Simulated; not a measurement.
Crystal: SiO2.

```xyz
9
Lattice="4.9150 0.0000 0.0000 -2.4575 4.2565 0.0000 0.0000 0.0000 5.4313" Properties=species:S:1:pos:R:3 pbc="T T T"
Si    2.3047    0.0000    1.8104
Si   -1.1523    1.9959    3.6209
Si    1.3051    2.2606    0.0000
O     2.7648    2.4969    4.7892
O     3.2374    0.6137    2.9788
O     1.3702    1.1459    1.1683
O    -1.0873    3.1105    2.4525
O     0.7800    3.6428    0.6421
O     0.3073    1.7596    4.2630
```

The cell comes from a database or a generator and needn't be the stable form of this composition.

Base run:

```yaml
Program: an electronic-structure code
Functional: PBE
Potentials_or_basis: built-in PAW
Cutoff: "420 eV (not typed: the program's choice for these potentials)"
k_mesh: 4 × 4 × 3
Occupations: fermi-dirac, width 0.05 eV
Spin: no spin polarisation
```

Its results: band gap on the k mesh 5.97 eV, indirect (least direct gap 6.25 eV); pressure 5.5 GPa; largest force 0.285 eV/Å.

**Question.** The run is repeated on the same cell with these changes: cutoff from 420 eV (not typed: the program's choice for these potentials) to 300 eV; k mesh from 4 × 4 × 3 to 6 × 6 × 5. What comes out?

**Answer.** Band gap on the k mesh 5.88 eV, indirect (least direct gap 6.18 eV); pressure 5.3 GPa; largest force 0.290 eV/Å.

Caveats: odd divisions of the mesh miss points on the zone boundary, where band edges often lie, so the gap on the mesh can be too wide; the pressure holds a Pulay correction of +22.9 GPa for the finite cutoff (some runs); the cutoff lies under the one recommended for these potentials (some runs).

A k mesh can miss the band edges.

Timing: of two timed runs behind this (PBE single point; inputs of 9 atoms), the shorter took 0.76 s of wall time and the longer 1.8 s, on 4 threads of Arm Neoverse V2. Launch command: `dft run input.yaml --threads 4 --pin off --max-ram 11264MiB --backend cpu --events-out ev --progress --plain --runs-dir out`. The hosts were shared, and the program was a development build.
